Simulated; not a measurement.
**CsO2 (I4/mmm)**

The calculation used an electronic-structure code, DFT PBEsol, scalar-relativistic, plane waves, PAW.

Plane waves to 420 eV, a k mesh through Γ of 14×14×14 on the computed 3-atom cell and Gaussian smearing (0.10 eV); collinear spin from starting moments 0 0.34 0.34 μB.

The structure is relaxed at this level of theory with its symmetry kept. Whether it is the stable form of this composition wasn't checked.

```cif
data_structure
_symmetry_space_group_name_H-M 'P 1'
_symmetry_Int_Tables_number 1
_cell_length_a 4.7134
_cell_length_b 4.7134
_cell_length_c 4.7134
_cell_angle_alpha 125.408
_cell_angle_beta 125.408
_cell_angle_gamma 80.863
_cell_volume 67.05
loop_
_atom_site_label
_atom_site_type_symbol
_atom_site_fract_x
_atom_site_fract_y
_atom_site_fract_z
_atom_site_occupancy
Cs1 Cs 0.00000 0.00000 0.00000 1
O1 O 0.40753 0.40753 0.00000 1
O2 O 0.59247 0.59247 0.00000 1
```

| Item | Value |
| --- | --- |
| Space group | I4/mmm (No. 139) |
| Volume per atom | 22.35 Å³ |
| Formation energy from the elements' standard states (uncorrected) | -0.916 eV/atom |
| Kohn–Sham band gap | none (metal) |
| Density of states at the Fermi level | 3.22 states/eV per cell |
| Löwdin character within 0.5 eV of the Fermi level | O 2p 96 % |
| Bader charges (e) | Cs (1 in the cell) 0.86, O (2 in the cell) -0.43 |
| Total moment | 1.00 μB per cell |
| Site moments (μB; atoms counted from 1 over the whole cell) | O (atom 2) 0.31, O (atom 3) 0.31 |

Spin-orbit coupling is left out, which matters for the bands of heavy elements.

Only this magnetic start was tried.

Cost: 3 timed runs behind this needed 1.7 s to 1.9 min of wall time each, on 1 to 4 threads of Arm Neoverse V1 (where recorded). Launch command of the longest: `dft run input.yaml --threads 1 --pin off --max-ram 2560MiB --backend cpu --events-out ev --progress --plain --runs-dir out`. Some hosts were shared, and the program was a development build.
